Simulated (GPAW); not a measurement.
# BAs (Imm2) in GPAW: further runs

Runs on BAs. Level: PBE. Tasks: single point.

All numbers are computed with GPAW 26.7.0; they aren't measurements. Logs are shortened: lines on timing, memory, paths and dates and some standing lists are left out, and cuts for length are marked. The log counts tension as positive stress, the text compression.

## (1) The crystal as given

It takes space group Imm2 (No. 44, orthorhombic). Conventional cell: a = 3.277 Å, b = 3.479 Å, c = 4.777 Å, α = 90.00°, β = 90.00°, γ = 90.00°. As (site symmetry mm2) has 4 B at 2.03 to 2.11 Å as nearest neighbours. B (site symmetry mm2) is surrounded by 4 As at 2.03 to 2.11 Å.

## (2) Single point, PBE, 13.61 Å³/atom

run.py reads:

```python
from ase import Atoms
from ase.dft.bandgap import bandgap
from ase.io import write
from ase.units import GPa
from gpaw import GPAW, PW

atoms = Atoms(['As', 'B'],
              cell=[[-0.071655, 2.3885, 2.3885],
                    [2.3885, -0.071655, 2.3885],
                    [2.316845, 2.316845, 0.0]],
              scaled_positions=[[0.75, 0.75, 0.75],
                                [0.0, 0.0, 0.0]],
              pbc=True)

calc = GPAW(mode=PW(800),
            xc='PBE',
            kpts={'size': (10, 10, 10), 'gamma': True},
            occupations={'name': 'fermi-dirac', 'width': 0.05},
            nbands=11,
            convergence={'density': 1e-05, 'energy': 1e-05},
            maxiter=150,
            txt='gpaw.txt')
atoms.calc = calc
energy = atoms.get_potential_energy()
forces = atoms.get_forces()
stress = atoms.get_stress()
calc.write('gs.gpw')
write('result.traj', atoms)
print(f'Energy: {energy:.6f} eV')
print('Forces (eV/A):')
print(forces.round(4))
print('Stress (GPa):', (stress / GPa).round(3))
print('Fermi level:', round(calc.get_fermi_level(), 4), 'eV')
print(f'Gap: {bandgap(calc)[0]:.4f} eV, direct: {bandgap(calc, direct=True)[0]:.4f} eV')
```

Potentials or basis: GPAW PAW data sets (gpaw-data 1.2.1), pw.

Launch:

```bash
> OMP_NUM_THREADS=1 python run.py
```

gpaw.txt:

```text
__  _  _
 | _ |_)|_||  |
 |__||  | ||/\| - 26.7.0

Input parameters:
  mode=PW(ecut=800.0),
  convergence={'density': 1e-05, 'energy': 1e-05},
  kpts=MonkhorstPack(size=(10, 10, 10), gamma=True),
  maxiter=150,
  nbands=11,
  occupations=Occupations(name='fermi-dirac', width=0.05),
  xc=XC(name='PBE')

Diagonalizing LCAO Hamiltonian
Converting LCAO to pw mode

                  As

       B

Atoms  # Å, Bohr magnetons
|   | symbol |        x |        y |        z |    initial magnetic moments |
|---|--------|----------|----------|----------|-----------------------------|
| 0 |     As | 3.475268 | 3.475267 | 3.582750 | ( 0.0000,  0.0000,  0.0000) |
| 1 |      B | 0.000000 | 0.000000 | 0.000000 | ( 0.0000,  0.0000,  0.0000) |

Unit cell  # Å
| periodic |         x |         y |        z |  lengths |    angles |
|----------|-----------|-----------|----------|----------|-----------|
|      yes | -0.071655 |  2.388500 | 2.388500 | 3.378609 | 60.994675 |
|      yes |  2.388500 | -0.071655 | 2.388500 | 3.378609 | 60.994675 |
|      yes |  2.316845 |  2.316845 | 0.000000 | 3.276514 | 61.979425 |

Number of symmetries: 4
Symmetry operations  # r_c * U_cc + t_c -> r_c
|   | kind |            matrix            |
|---|------|------------------------------|
| 0 |  E   |  1, 0, 0,  0, 1, 0,  0, 0, 1 |
| 1 |  σ   |  1, 0,-1,  0, 1,-1,  0, 0,-1 |
| 2 |  σ   |  0, 1, 0,  1, 0, 0,  0, 0, 1 |
| 3 |  C2  |  0, 1,-1,  1, 0,-1,  0, 0,-1 |

BZ-sampling:
  Number of BZ points: 1000
  Number of IBZ points: 171

  Monkhorst-Pack size: [10, 10, 10]
  Monkhorst-Pack shift: [0.05, 0.05, 0.05]

K-points  # in reciprocal-cell coordinates
|     |                                coordinates |     weight |
|-----|--------------------------------------------|------------|
|   0 | (  0.00000000,   0.00000000,   0.00000000) | 0.00100000 |
|   1 | (  0.10000000,  -0.10000000,   0.00000000) | 0.00200000 |
|   2 | (  0.10000000,   0.00000000,   0.00000000) | 0.00400000 |
|   3 | (  0.10000000,   0.00000000,   0.10000000) | 0.00400000 |
|   4 | (  0.10000000,   0.10000000,   0.00000000) | 0.00200000 |
|   5 | (  0.10000000,   0.10000000,   0.10000000) | 0.00400000 |
|   6 | (  0.10000000,   0.10000000,   0.20000000) | 0.00200000 |
|   7 | (  0.20000000,  -0.20000000,   0.00000000) | 0.00200000 |
|   8 | (  0.20000000,  -0.10000000,   0.00000000) | 0.00400000 |
|   9 | (  0.20000000,  -0.10000000,   0.10000000) | 0.00400000 |
| ... |                                            |            |
| 170 | (  0.50000000,   0.50000000,   0.50000000) | 0.00200000 |

Plane wave coefficients: 1418
Cutoff: 800.0 eV

Spin-components: 1 (collinear spins)
Bands:           11
Projectors:      10
Spin-degeneracy: 2
Datatype:        complex128

Parallelization:
  kpt:    1
  domain: 1
  band:   1

Density:
  Valence electrons: 8.0
  Components: 1
  Grid points: [24 24 24]
  Charge: 0.0  # |e|

Potential:
  Grid points: [24 24 24]

species:
  As:
    name:    Arsenic
    Z:       33.0
    valence: 5
    core:    28
    charge:  0.0  # [|e|]
    compensation charges:
      type: gauss
      rc: 0.33  # [Å]
      lmax: 2
    cutoffs:
      filter: 1.87  # [Å]
      core: 2.96  # [Å]
    projectors
    | kind |    occ | energy [eV] | rcut [Å] |
    |------|--------|-------------|----------|
    |   4s |  2.000 |     -14.487 |    1.058 |
    |   4p |  3.000 |      -5.196 |    1.058 |
    |    s |        |      12.725 |    1.058 |
    |    p |        |      22.016 |    1.058 |
    |    d |        |       0.000 |    1.058 |

    Using partial waves for As as LCAO basis

  B:
    name:    Boron
    Z:       5.0
    valence: 3
    core:    2
    charge:  0.0  # [|e|]
    compensation charges:
      type: gauss
      rc: 0.20  # [Å]
      lmax: 2
    cutoffs:
      filter: 1.14  # [Å]
      core: 1.38  # [Å]
    projectors
    | kind |    occ | energy [eV] | rcut [Å] |
    |------|--------|-------------|----------|
    |   2s |  2.000 |      -9.443 |    0.635 |
    |   2p |  1.000 |      -3.606 |    0.635 |
    |    s |        |      17.768 |    0.635 |
    |    p |        |      23.605 |    0.635 |
    |    d |        |       0.000 |    0.635 |

    Using partial waves for B as LCAO basis

Reference energy: -62172.463167  # eV

eigensolver:
  PPCG
  Converge bands: occupied
  niter=2

density mixing:
  MSR1-Mixer
  Pratt-step length: 0.05
  Maximum mixing coefficient: 0.75
  Old densities: 10
  SVD Regularization: 0.005
  Good broyden scale: 1.0
  Trust region scale: 1.0
  Backstep threshold: 4.0
  History deletion threshold: 6.0
  Fourier metric: weight=20.0, sigma=0.015

occupation numbers:
  Fermi-Dirac:
    width: 0.0500  # eV

poisson solver:
  ecut: 6400.0  # eV

xc functional:
  name: PBE with 2 nearest neighbor stencil

convergence criteria:
[... 6 lines left out ...]
|iter     | |      energy | eigst |  dens |
|---------|-|-------------|-------|-------|
|iter:   1| |  -11.936947 | -0.25 |       |
|iter:   2| |  -11.817830 | -2.31 | -0.72 |
|iter:   3| |  -11.354123 | -1.70 | -0.76 |
|iter:   4| |  -11.351698 | -3.14 | -1.44 |
|iter:   5| |  -11.352150 | -4.03 | -1.89 |
|iter:   6| |  -11.352181 | -5.64 | -2.64 |
|iter:   7| |  -11.352182c| -7.43c| -3.58 |
|iter:   8| |  -11.352182c| -8.27c| -4.11 |
|iter:   9| |  -11.352182c| -8.68c| -4.99 |
|iter:  10| |  -11.352182c| -9.75c| -5.80c|

Converged in 10 steps
Energy contributions relative to reference atoms: (reference = -62172.463167)

Energy contributions:
  Kinetic:          20.633570
  Coulomb:         -18.209403
  Zero:             -0.003776
  External:          0.000000
  Xc:              -13.772572
  Entropy:          -0.000001
  Spinorbit:         0.000000
  ----------------------------
  Free energy:     -11.352182
  Extrapolated:    -11.352182

dipole moment: (-3.131195, -3.131195, -3.389830)  # |e|*Ang

Fermi level: 8.474
Eigenvalues  # (at kpt = [0.000, 0.000, 0.000])
| band index |      eig [eV] | occ [0-2] |
|------------|---------------|-----------|
|          0 |        -7.425 |     2.000 |
|          1 |         7.939 |     2.000 |
|          2 |         7.942 |     2.000 |
|          3 |         8.061 |     1.999 |
|          4 |        10.695 |     0.000 |
|          5 |        10.939 |     0.000 |
|          6 |        11.900 |     0.000 |
|          7 |        13.092 |     0.000 |
|          8 |        17.699 |     0.000 |
|          9 |        21.078 |     0.000 |
|         10 |        21.165 |     0.000 |

Gap: 0.838 eV
Transition (v -> c):
  (s=0, k=0, n=3, [0.00, 0.00, 0.00]) -> (s=0, k=165, n=4, [0.50, 0.50, 0.00])
Direct/indirect transitions are different
Direct gap: 2.634 eV
Transition at: (s=0, k=0, n=3, [0.00, 0.00, 0.00])

Forces  # eV/Ang
|        x |        y |        z |
|----------|----------|----------|
| -0.00000 | -0.00000 | -0.46510 |  # As   0
|  0.00000 | -0.00000 |  0.46510 |  # B    1

Stress tensor  # eV/Ang^3
|         x |         y |         z |
|-----------|-----------|-----------|
| -0.026083 | -0.064782 |  0.000000 |
| -0.064782 | -0.026083 |  0.000000 |
|  0.000000 |  0.000000 | -0.022586 |

# Writing to gs.gpw (mode='')
```

stdout:

```text
Energy: -11.352182 eV
Forces (eV/A):
[[-0.     -0.     -0.4651]
 [ 0.     -0.      0.4651]]
Stress (GPa): [ -4.179  -4.179  -3.619   0.      0.    -10.379]
Fermi level: 8.4738 eV
Gap: 0.8378 eV, direct: 2.6340 eV
```

Run time: 58 s. Hardware: 1 thread of Arm Neoverse V1, shared host; peak memory 0.22 GiB.

Results:

| Property | Result |
| --- | --- |
| Free energy | -11.3522 eV |
| Pressure | 4.0 GPa |
| Largest force | 0.465 eV/Å |
| Band gap on the k mesh | 0.84 eV, indirect (least direct gap 2.63 eV) |

Caveat: the density grid can change from cell to cell, which puts small steps into energies and stress.

## (3) Single point, PBE, 13.62 Å³/atom

run.py, as its differences from that of step 2:

```diff
@@ -7,5 +7,5 @@
 atoms = Atoms(['As', 'B'],
-              cell=[[-0.071655, 2.3885, 2.3885],
-                    [2.3885, -0.071655, 2.3885],
-                    [2.316845, 2.316845, 0.0]],
+              cell=[[-0.04777, 2.3885, 2.3885],
+                    [2.3885, -0.04777, 2.3885],
+                    [2.34073, 2.34073, 0.0]],
               scaled_positions=[[0.75, 0.75, 0.75],
```

Potentials or basis: GPAW PAW data sets (gpaw-data 1.2.1), pw.

Launch:

```bash
> OMP_NUM_THREADS=1 python run.py
```

It took 55 s on 1 thread of Arm Neoverse V1, shared host; peak memory 0.22 GiB.

The run converged. Its results:

- Free energy: -11.3819 eV
- Pressure: 3.6 GPa
- Largest force: 0.308 eV/Å
- Band gap on the k mesh: 1.04 eV, indirect (least direct gap 2.85 eV)

Caveat: the density grid can change from cell to cell, which puts small steps into energies and stress.
